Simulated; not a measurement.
Crystal: GdTlS2.

```
CELL_PARAMETERS angstrom
2.03365 1.17413 7.48694
-2.03365 1.17413 7.48694
0.00000 -2.34826 7.48694
ATOMIC_POSITIONS crystal
Tl 0.50000 0.50000 0.50000
Gd 0.00000 0.00000 0.00000
S 0.73335 0.73335 0.73335
S 0.26665 0.26665 0.26665
```

The cell comes from a database or a generator and needn't be the stable form of this composition.

| Quantity | Value |
| --- | --- |
| Program | unnamed code |
| Task | relaxation of cell and atoms |
| Functional | LDA |
| Potentials or basis | built-in PAW |
| Cutoff | 420 eV (not typed: the program's choice for these potentials) |
| k mesh | 8 × 8 × 8 |
| Occupations | fermi-dirac, width 0.05 eV |
| Spin | collinear spin, ferromagnetic start |
| Starting moments | [0.0, 7.0, 0.0, 0.0] μB |
| Hubbard terms | Gd f U = 6 eV |

At the start: volume 26.82 Å³/atom.

Q: Where does the relaxation end?

A: It ends after 7 steps and the volume is 24.73 Å³/atom (-7.8 %); space group R-3m (No. 166, to 0.05 Å); moment 7.00 μB per cell.

Step by step:
```tsv
step	energy change (eV)	largest force (eV/Å)	volume (Å³)
1	0.0000	0.0809	107.26
2	-0.0729	0.5047	97.09
3	-0.1043	0.1429	98.60
4	-0.1072	0.0056	99.08
5	-0.1073	0.0000	98.91
6	-0.1062	0.0000	98.91
7	-0.1062	0.0000	98.91
```

Final structure:
```
CELL_PARAMETERS angstrom
1.98217 1.14440 7.26753
-1.98217 1.14440 7.26753
0.00000 -2.28881 7.26753
ATOMIC_POSITIONS crystal
Tl 0.50000 0.50000 0.50000
Gd 0.00000 0.00000 0.00000
S 0.73529 0.73529 0.73529
S 0.26471 0.26471 0.26471
```

Caveat: the magnetic or orbital state may not be the lowest; the plane-wave basis is chosen anew once the cell has moved, so the energies of steps on either side of that aren't comparable; a cell with one magnetic atom can't hold antiferromagnetic order, which such compounds often take; the PAW data sets come from PBE, with cores solved anew for the run's functional, which leaves a small shift of forces and pressure.

Cost: the LDA+U cell relaxation behind this (4 atoms in its input) took 1.8 min on 2 threads of Arm Neoverse V1, with a peak memory of 0.79 GiB. Launch command: `dft run input.yaml --threads 2 --pin off --max-ram 5632MiB --backend cpu --events-out ev --progress --plain --runs-dir out`. The host was shared, so the time is rough. The program was a development build.
